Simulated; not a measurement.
Below is the output of a Python script on the DFT code, driven from Python that makes a band structure of TiS₂, space group P6_3/mmc. Write a script that gives it. Settings: LDA, PAW, cutoff 435 eV, 6×6×2 k-points, fixed occupations.

```cif
data_structure
_symmetry_space_group_name_H-M 'P 1'
_symmetry_Int_Tables_number 1
_cell_length_a 3.3482
_cell_length_b 3.3482
_cell_length_c 12.9590
_cell_angle_alpha 90.000
_cell_angle_beta 90.000
_cell_angle_gamma 120.000
_cell_volume 125.81
loop_
_atom_site_label
_atom_site_type_symbol
_atom_site_fract_x
_atom_site_fract_y
_atom_site_fract_z
_atom_site_occupancy
Ti1 Ti 0.66667 0.33333 0.75000 1
Ti2 Ti 0.33333 0.66667 0.25000 1
S1 S 0.66667 0.33333 0.36616 1
S2 S 0.33333 0.66667 0.63384 1
S3 S 0.33333 0.66667 0.86616 1
S4 S 0.66667 0.33333 0.13384 1
```

`python bands.py` gives:
```text
events: {'scf_iter': 8, 'scf_done': 1, 'notice': 2, 'finished': 1}
F = E - TS                -8385.76937 eV
E                         -8385.76937 eV
Harris-Foulkes            -8385.76937 eV
Fermi level                   5.98725 eV
zero of the bands: 5.987 eV, the Fermi level found on the SCF mesh
k (fractions)              top valence  bottom conduction (eV)
  0.000   0.000   0.000        0.000         1.079
  0.050   0.000   0.000        0.038         1.069
  0.100   0.000   0.000        0.071         1.030
  0.150  -0.000   0.000        0.025         0.939
  0.200   0.000   0.000       -0.089         0.774
  0.250   0.000   0.000       -0.230         0.523
  0.300  -0.000   0.000       -0.367         0.312
  0.350   0.000   0.000       -0.488         0.187
  0.400   0.000   0.000       -0.593         0.149
  0.450  -0.000   0.000       -0.686         0.167
  0.500   0.000   0.000       -0.767         0.184
  0.483   0.033   0.000       -0.768         0.210
  0.467   0.067   0.000       -0.760         0.274
  0.450   0.100   0.000       -0.753         0.352
  0.433   0.133   0.000       -0.753         0.434
  0.417   0.167   0.000       -0.762         0.517
  0.400   0.200   0.000       -0.780         0.601
  0.383   0.233   0.000       -0.805         0.684
  0.367   0.267   0.000       -0.832         0.759
  0.350   0.300   0.000       -0.855         0.816
  0.333   0.333   0.000       -0.867         0.838
  0.300   0.300   0.000       -0.835         0.755
  0.267   0.267   0.000       -0.747         0.588
  0.233   0.233   0.000       -0.590         0.447
  0.200   0.200   0.000       -0.406         0.368
  0.167   0.167   0.000       -0.227         0.432
  0.133   0.133   0.000       -0.076         0.651
  0.100   0.100   0.000        0.032         0.879
  0.067   0.067   0.000        0.079         1.009
  0.033   0.033   0.000        0.046         1.065
  0.000   0.000   0.000        0.000         1.079
  0.000   0.000   0.050       -0.013         1.086
  0.000   0.000   0.100       -0.051         1.107
  0.000   0.000   0.150       -0.111         1.138
  0.000   0.000   0.200       -0.189         1.176
  0.000   0.000   0.250       -0.279         1.218
  0.000   0.000   0.300       -0.380         1.260
  0.000   0.000   0.350       -0.487         1.302
  0.000   0.000   0.400       -0.599         1.342
  0.000   0.000   0.450       -0.643         1.378
  0.000   0.000   0.500       -0.645         1.412
on this path: least direct gap 0.660 eV, least gap 0.070 eV
```

The script that was run (others could print the same):

`bands.py`:
```python
# -*- coding: utf-8 -*-
"""Band structure of TiS2."""

from collections import Counter
import json

import dft as az
from ase import Atoms
import numpy as np


def main():
    atoms = Atoms(
        ["Ti", "Ti", "S", "S", "S", "S"],
        scaled_positions=[
            (2 / 3, 1 / 3, 0.75),
            (1 / 3, 2 / 3, 0.25),
            (2 / 3, 1 / 3, 0.366156),
            (1 / 3, 2 / 3, 0.633844),
            (1 / 3, 2 / 3, 0.866156),
            (2 / 3, 1 / 3, 0.133844),
        ],
        cell=[
            (3.348152, 0.0, 0.0),
            (-1.674076, 2.899585, 0.0),
            (0.0, 0.0, 12.95902),
        ],
        pbc=True,
    )
    cell = az.Crystal.from_ase(atoms)

    # vertices of the path, as fractions of the reciprocal vectors
    path = [
        ("G", (0.0, 0.0, 0.0)),
        ("M", (0.5, 0.0, 0.0)),
        ("K", (0.33333, 0.33333, 0.0)),
        ("G", (0.0, 0.0, 0.0)),
        ("A", (0.0, 0.0, 0.5)),
    ]
    setup = (
        cell.calculation()
        .kpoints(6, 6, 2)
        .occupations("fixed")
        .functional(az.Functional.LDA)
        .basis(16 * az.Ha)
        .band_structure([point for _, point in path], intervals=10)
        .scf(extra_bands=10)
    )
    res = setup.run(events_out="events.ndjson")
    rep = res.report
    with open("events.ndjson") as stream:
        kinds = Counter(json.loads(line)["event"] for line in stream)
    print("events:", {kind: kinds[kind] for kind in ("scf_iter", "scf_done", "notice", "finished")})

    print("%-22s %14.5f eV" % ("F = E - TS", rep["free_energy_ev"]))
    print("%-22s %14.5f eV" % ("E", rep["internal_energy_ev"]))
    print("%-22s %14.5f eV" % ("Harris-Foulkes", rep["harris_foulkes_ev"]))
    print("%-22s %14.5f eV" % ("Fermi level", rep["fermi_energy_ev"]))

    bands = res.band_structure()
    fermi = bands.fermi_energy_ev
    print(f"zero of the bands: {fermi:.3f} eV, the Fermi level found on the SCF mesh")
    levels = bands.channels[0].eigenvalues_ev - fermi
    filled = round(rep["n_electrons"]) // 2
    valence, conduction = levels[:, filled - 1], levels[:, filled]
    print("k (fractions)              top valence  bottom conduction (eV)")
    for k, lo, hi in zip(bands.kpoints_frac, valence, conduction):
        print(f"{k[0]:7.3f} {k[1]:7.3f} {k[2]:7.3f} {lo:12.3f} {hi:13.3f}")
    print(f"on this path: least direct gap {np.min(conduction - valence):.3f} eV, least gap {conduction.min() - valence.max():.3f} eV")


if __name__ == "__main__":
    main()
```

What to keep in mind:
- Absolute energies stand on the zero of these potentials, so only differences at equal settings mean something. A total without «per atom» is that of the cell as typed.
- Spin is left out of this run.
- Semilocal gaps usually lie well under measured ones.
- The computed bands are complete only to about 3.0 eV above the Fermi level.
- The Fermi level of a run with fixed occupations marks the highest occupied state on its mesh, not mid-gap.
- The zero of the levels is a convention of the potentials, so an absolute Fermi energy is no work function.
- This cell is a computed structure, which may not be the phase found in nature.
- Levels are Kohn-Sham eigenvalues on this mesh.
- Wall time of the script: 10 s on 1 thread of AMD EPYC 7R13 Processor (Zen 3) (shared host), peak memory 0.45 GiB.

(A comment or docstring line of the script was reworded after the run, the code is as it ran; lines on the test bed's own set-up are left out of the output.)
